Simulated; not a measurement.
# LuPO4: a single-point run

The task is a single point on LuPO4 that gives the gradients at the nuclei.

The COD cell was measured well above room temperature, so it is larger than a cold one.

Method: DFT, PBE, plane-wave PAW, default files, scalar-relativistic.

## (1) The starting structure

It takes space group I4_1/amd (No. 141, tetragonal). Conventional cell: a = 6.809 Å, b = 6.809 Å, c = 5.977 Å, α = 90.00°, β = 90.00°, γ = 90.00°. Around Lu (site symmetry -4m2) lie 8 O at 2.26 to 2.39 Å. Around P (site symmetry -4m2) lie 4 O at 1.53 Å. Around O (site symmetry m) lie 1 P at 1.53 Å.

Structure file:

```
CELL_PARAMETERS angstrom
-3.40450 3.40450 2.98840
3.40450 -3.40450 2.98840
3.40450 3.40450 -2.98840
ATOMIC_POSITIONS crystal
Lu 0.75000 0.25000 0.50000
Lu 0.00000 0.00000 0.00000
P 0.50000 0.50000 0.00000
P 0.25000 0.75000 0.50000
O 0.52280 0.34430 0.17850
O 0.09430 0.41580 0.32150
O 0.16580 0.34430 0.82150
O 0.09430 0.77280 0.67850
O 0.22720 0.90570 0.32150
O 0.65570 0.47720 0.82150
O 0.58420 0.90570 0.67850
O 0.65570 0.83420 0.17850
```

## (2) The calculation

Contents of input.yaml:

```yaml
crystal:
  lattice:
    - [-3.4045, 3.4045, 2.9884]
    - [3.4045, -3.4045, 2.9884]
    - [3.4045, 3.4045, -2.9884]
  atoms:
    - { symbol: Lu, position: [0.75, 0.25, 0.5] }
    - { symbol: Lu, position: [0.0, 0.0, 0.0] }
    - { symbol: P, position: [0.5, 0.5, 0.0] }
    - { symbol: P, position: [0.25, 0.75, 0.5] }
    - { symbol: O, position: [0.5228, 0.3443, 0.1785] }
    - { symbol: O, position: [0.0943, 0.4158, 0.3215] }
    - { symbol: O, position: [0.1658, 0.3443, 0.8215] }
    - { symbol: O, position: [0.0943, 0.7728, 0.6785] }
    - { symbol: O, position: [0.2272, 0.9057, 0.3215] }
    - { symbol: O, position: [0.6557, 0.4772, 0.8215] }
    - { symbol: O, position: [0.5842, 0.9057, 0.6785] }
    - { symbol: O, position: [0.6557, 0.8342, 0.1785] }
kpoints:
  mp_grid: { grid: [5, 4, 6] }
scf:
  occupations: { method: fermi_dirac, width: 0.02 }
  max_iter: 75
hamiltonian:
  xc: pbe
  pseudopotentials: { kind: paw }
output:
  forces: true
  stress: true
  populations: true
  efg:
    quadrupole_moments_barn: { Lu: 3.49, O: -0.02558 }
    contact_densities: true
```

Launch:

```bash
> dft run input.yaml --threads 1 --pin off --max-ram 2560MiB --backend cpu --events-out ev --progress --plain --runs-dir out
```

**Question.** How will this run end, and is anything wrong with its input?

This run ends as converged, with warnings (gradients without spin orbit, symmetry narrowed by mesh). Its log warns: «crystal.symmetry: narrowed to the stabiliser of the k-point mesh — unitary ops 16 → 2; excluded 14 operations that carry a point of the 5×4×6 mesh (shift [0, 0 ...»

In the input, kpoints.mp_grid.grid is [5, 4, 6]. The risk: uneven k-mesh. The run converged, but that does not make its result sound.

To check: set kpoints.mp_grid.grid to [5, 5, 5].

Time and hardware: of two timed runs behind this (inputs of 12 atoms), the shorter needed 20 s of wall time and the longer 59 s, on one thread of Arm Neoverse V1. The hosts were shared, and the program was a development build.
